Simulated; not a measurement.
Runs of the program on Sn. Symmetry: Fd-3m, No. 227, cubic system. Conventional cell: a = 6.467 Å, b = 6.467 Å, c = 6.467 Å, α = 90.00°, β = 90.00°, γ = 90.00°. Sn (site symmetry -43m) has 4 Sn at 2.80 Å as nearest neighbours. This isn't the form of Sn at room conditions, which is tetragonal (white tin).

| task | level | cell | cutoff (eV) | basis error allowed | gap on the mesh (eV) | pressure (GPa) | V0 of scaled cells (Å³/atom) | B0 (GPa) |
| --- | --- | --- | --- | --- | --- | --- | --- | --- |
| band structure | LDA | as given | 257 | 0.001 eV/atom | - | 0.2 | - | - |
| equation of state | PBEsol | as given | - | 0.0005 eV/atom | - | - | 34.99 | 41 |
| equation of state | r2SCAN | as given | - | 0.001 eV/atom | - | - | (b) | 44 |
| band structure | r2SCAN | as given | 257 | 0.001 eV/atom | - | (a) | - | - |
| single point | PBEsol | atoms moved at random, drawn with an rms of 0.05 Å | 268 | 0.001 eV/atom | none | 1.7 | - | - |
| band structure | PBEsol | as given | 257 | 0.001 eV/atom | - | 1.5 | - | - |
| single point | PBEsol | as given | 257 | 0.001 eV/atom | none | 1.5 | - | - |

Alike in all rows: potentials or basis all-electron LAPW, scalar-relativistic; no spin polarisation; k mesh 7 × 7 × 7; smearing fermi-dirac 0.05 eV.

Question: Fill in the values left out.

Answer: (a) 2.2; (b) 35.41.

Caveats: spin-orbit coupling is left out, which moves the levels of the heavy elements (some runs).

A k mesh can miss the band edges, and the runs leave out spin-orbit coupling on Sn.

A gap of «none» marks a metal or a gap under the smearing width.

Runs at the PBE level aren't shown here.

Wall-clock times with 2 atoms in the input: PBEsol band structure, 10 s; LDA band structure, 11 s; r2SCAN band structure, 12 s; PBEsol single point (2 runs), 7.7 to 71 s each; PBEsol equation of state, 56 s; r2SCAN equation of state, 2 min. They ran on one thread of various AMD EPYC, Arm Neoverse and Intel Xeon processors. Each time covers all that its run computed. The hosts were shared with other jobs. The program was a development build.
